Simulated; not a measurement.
CdI2 under changes of volume

One of the cells (35.663 Å³/atom); the others are scaled copies at fixed shape and fractional positions:

```
I Cd
1.0
     4.24400    0.00000    0.00000
    -2.12200    3.67541    0.00000
     0.00000    0.00000    6.85900
I Cd
2 1
Direct
  0.66667 0.33333 0.75080
  0.33333 0.66667 0.24920
  0.00000 0.00000 0.00000
```

| Item | Value |
| --- | --- |
| Program | unnamed code |
| Functional | PBEsol |
| Potentials or basis | built-in PAW |
| Cutoff | 420 eV (not typed: the program's choice for these potentials) |
| k mesh | 7 × 7 × 4 |
| Occupations | fermi-dirac, width 0.05 eV |
| Spin | no spin polarisation |

| volume (Å³/atom) | energy over the lowest point (meV/atom) | pressure (GPa) | gap on the mesh (eV) | largest force (eV/Å) |
| --- | --- | --- | --- | --- |
| 33.523 | 9.88 | 2.0 | 2.38 | 0.276 |
| 34.237 | 3.07 | 1.1 | 2.37 | 0.142 |
| 34.950 | 0.00 | 0.3 | 2.36 | 0.018 |
| 35.663 | ? | ? | ? | ? |
| 36.377 | 3.46 | -1.0 | 2.31 | 0.199 |
| 37.090 | 9.25 | -1.6 | 2.25 | 0.294 |
| 37.803 | 17.35 | -2.1 | 2.19 | 0.381 |

Question: What does the run at 35.663 Å³/atom give?

Answer: Energy over the lowest point 0.26 meV/atom; pressure -0.4 GPa; gap on the mesh 2.34 eV; largest force 0.095 eV/Å.

Worked out: A Birch-Murnaghan fit of order 3 (a polynomial in V^(-2/3)) to the other rows has its minimum at 35.25 Å³/atom with B0 = V·E''(V) = 35 GPa and B' = 5.0 at fixed shape and positions, which overstates the stiffness. It gives 0.26 meV/atom at 35.663 Å³/atom, against the run's 0.26, and -dE/dV = -0.4 GPa, against -0.4. A parabola through the other rows of the gap, of slope -1.58 eV per unit of ln V there, gives 2.34 eV, against the run's 2.34.

Energies are extrapolated to zero smearing.

Caveats: odd divisions of the mesh miss points on the zone boundary, where band edges often lie, so the gap on the mesh can be too wide; spin-orbit coupling is left out, which moves the levels of the heavy elements; this functional lacks dispersion, which binds the layers, so the pressure and a relaxed spacing across them are unreliable; the PAW data sets come from PBE, with cores solved anew for the run's functional, which leaves a small shift of forces and pressure.

A mesh can miss the band edges.

Run times: 7 timed runs behind this (PBEsol single point; inputs of 3 atoms) took 3.3 to 4.4 s of wall time each (median 3.8 s), on 2 threads of Intel Xeon at 2.7 GHz. Launch command: `dft run input.yaml --threads 2 --pin off --max-ram 5632MiB --backend cpu --events-out ev --progress --plain --runs-dir out`. The hosts were shared, and the program was a development build.
